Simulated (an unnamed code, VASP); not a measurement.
# SiO2 (Quartz): VASP beside the unnamed code

```
CELL_PARAMETERS angstrom
5.10321 0.00000 0.00000
-2.55161 4.41951 0.00000
0.00000 0.00000 5.58453
ATOMIC_POSITIONS crystal
Si 0.51455 0.00000 0.33333
Si 0.00000 0.51455 0.66667
Si 0.48545 0.48545 0.00000
O 0.17749 0.41618 0.85819
O 0.58382 0.76131 0.19152
O 0.23869 0.82251 0.52486
O 0.41618 0.17749 0.14181
O 0.76131 0.58382 0.80848
O 0.82251 0.23869 0.47514
```

Alike in both runs: functional RPBE; k mesh 6 × 6 × 4; occupations gaussian, width 0.02 eV; no spin polarisation.

The unnamed code relaxed the structure, and its values are those at the end. VASP's run is a single point on that final structure, the one shown.

|  | VASP | unnamed code |
| --- | --- | --- |
| version | VASP 6.6.1 | unnamed code |
| potentials or method | VASP PAW PBE potentials, release 64 (Si, O) | scalar-relativistic, plane waves, PAW |
| plane-wave cutoff (eV) | 520 | 420 |
| valence electrons in the cell | 48 | 48 |

The unnamed code gave:

```
gap on the k mesh at the Fermi level (eV) : 5.70
least direct gap on the mesh (eV)         : 6.01
pressure (GPa)                            : 0.0
rms of the force components (eV/Å)        : 0.000
```

Question: Estimate VASP's values.

Answer: gap on the k mesh at the Fermi level (eV): 5.71; least direct gap on the mesh (eV): 6.01; pressure (GPa): -0.4; rms of the force components (eV/Å): 0.016.

Caveats: the PAW data sets were made with another functional, which shifts forces and pressure a little (VASP). Expect the measured gap to be larger: semilocal functionals such as RPBE lack the derivative discontinuity. A k mesh can miss the band edges.

Run times:

- unnamed code: 23 s of wall time on 2 threads of an Intel Xeon 6975P-C (Granite Rapids), started by `dft run input.yaml --threads 2 --pin off --max-ram 5120MiB --backend cpu --events-out ev --progress --plain --runs-dir out`.

Each time is that of a single run on a host shared with other jobs, which can slow it. The unnamed code's time covers its whole relaxation, of 8 steps. The unnamed code was a development build.
